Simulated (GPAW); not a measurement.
The system is HfN.

```xyz
2
Lattice="0.0000 2.2560 2.2560 2.2560 0.0000 2.2560 2.2560 2.2560 0.0000" Properties=species:S:1:pos:R:3 pbc="T T T"
Hf    0.0000    0.0000    0.0000
N     2.2560    2.2560    2.2560
```

| Property | Result |
| --- | --- |
| Program | GPAW 26.7.0 |
| Task | relaxation of cell and atoms |
| Functional | PBEsol |
| Dispersion | D3 |
| Potentials or basis | PAW data sets generated in the run's folder for this functional |
| Cutoff | 800 eV |
| Basis | pw |
| k mesh | 10 × 10 × 10 |
| Occupations | fermi-dirac, width 0.05 eV |
| Spin | no spin polarisation |

At the start: pressure -6.2 GPa; volume 11.48 Å³/atom.

Question: How do energy, volume and symmetry change on relaxing?

Answer: Over 3 steps the energy falls by 3.9 meV/atom and the volume is 11.23 Å³/atom (-2.2 %); space group Fm-3m (No. 225, to 0.05 Å).

The path:
```
step  energy change (eV)  largest force (eV/Å)  pressure (GPa)  volume (Å³)
   1              0.0000                0.0000           -6.23        22.96
   2             -0.0059                0.0000           -3.54        22.75
   3             -0.0079                0.0000            0.10        22.47
```

Final structure:
```
Hf N
1.0
     0.00000    2.23959    2.23959
     2.23959    0.00000    2.23959
     2.23959    2.23959    0.00000
Hf N
1 1
Direct
  0.00000 0.00000 0.00000
  0.50000 0.50000 0.50000
```

Caveat: the real-space grid changes only in steps as the cell moves; pairwise dispersion overbinds metals, which lowers pressure and volume.

Cost: the PBEsol+D3 cell relaxation behind this (2 atoms in its input) took 50 s (wall time) on one thread of Arm Neoverse V2. The host was shared, so the time is rough.
